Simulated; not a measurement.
CH3SiH3 on the (100) surface of W, space group Im-3m (No. 229) (top face towards +c; held atoms: 1, 2, 3, 4, 5, 6, 7, 8), one molecule per 39.9 Å². Starting structure (random tilt, lowest atom H over a top W site; the molecule's atoms stand last):

```
CELL_PARAMETERS angstrom
6.31875 0.00000 0.00000
0.00000 6.31875 0.00000
0.00000 0.00000 27.53145
ATOMIC_POSITIONS crystal
W 0.25000 0.75000 0.29058
W 0.25000 0.25000 0.29058
W 0.75000 0.75000 0.29058
W 0.75000 0.25000 0.29058
W 0.50000 0.50000 0.34795
W 0.50000 0.00000 0.34795
W 0.00000 0.50000 0.34795
W 0.00000 0.00000 0.34795
W 0.75000 0.25000 0.40437
W 0.75000 0.75000 0.40437
W 0.25000 0.25000 0.40437
W 0.25000 0.75000 0.40437
W 0.00000 0.00000 0.46412
W 0.00000 0.50000 0.46412
W 0.50000 0.00000 0.46412
W 0.50000 0.50000 0.46412
W 0.25000 0.75000 0.51522
W 0.25000 0.25000 0.51522
W 0.75000 0.75000 0.51522
W 0.75000 0.25000 0.51522
C 0.74064 0.20565 0.64277
Si 0.48727 0.30594 0.66894
H 0.87586 0.27658 0.66266
H 0.75000 0.25000 0.60384
H 0.74647 0.03085 0.64627
H 0.47498 0.24710 0.72053
H 0.30813 0.21188 0.64256
H 0.47965 0.53762 0.66428
```

Level of theory: DFT PBE+D3(BJ), scalar-relativistic, plane waves, PAW. Settings: cutoff 420 eV, Γ-centred mesh 3×3×1 on the computed 28-atom cell, Gaussian smearing of 0.10 eV; no spin polarisation. The cell repeats along c with a dipole correction in the vacuum.

E_ads is per molecule, from the clean relaxed slab and the free relaxed molecule; negative means bound; no zero-point or thermal terms, forces under 0.04 eV/Å, and the free molecule is spin-polarised where open-shell. Heights count from the highest slab atom.

Task: How strongly does it adsorb?

Result: -5.25 eV.

Task: Does the molecule survive, and how close does it come to the surface?

Result: It splits into H + H + H3C + SiH. Its lowest atom lies 1.06 Å over the highest slab atom; shortest contacts H–W 1.92 Å, H–W 1.92 Å, H–W 1.94 Å.

Task: How do the dipole along +c and the top face's work function change?

Result: The dipole changes by -0.065 e·Å a cell, the work function by +0.27 eV.

Each end is the local minimum that its start leads to. The pieces were run without spin polarisation.

Wall times, where recorded: PBE+D3(BJ) cell relaxation, 1.4 s; PBE+D3(BJ) single point (3 runs, 8 to 28 atoms), 2.6 to 26 s each; PBE+D3(BJ) relaxation (4 runs, 8 to 28 atoms), 16 s to 24 min each. They ran on 4 threads of various Arm Neoverse and Intel Xeon processors. Launch command of the longest: `dft run input.yaml --threads 4 --pin off --max-ram 10240MiB --backend cpu --events-out ev --progress --plain --runs-dir out`. This isn't a like-for-like benchmark. The hosts were shared, and the program was a development build.
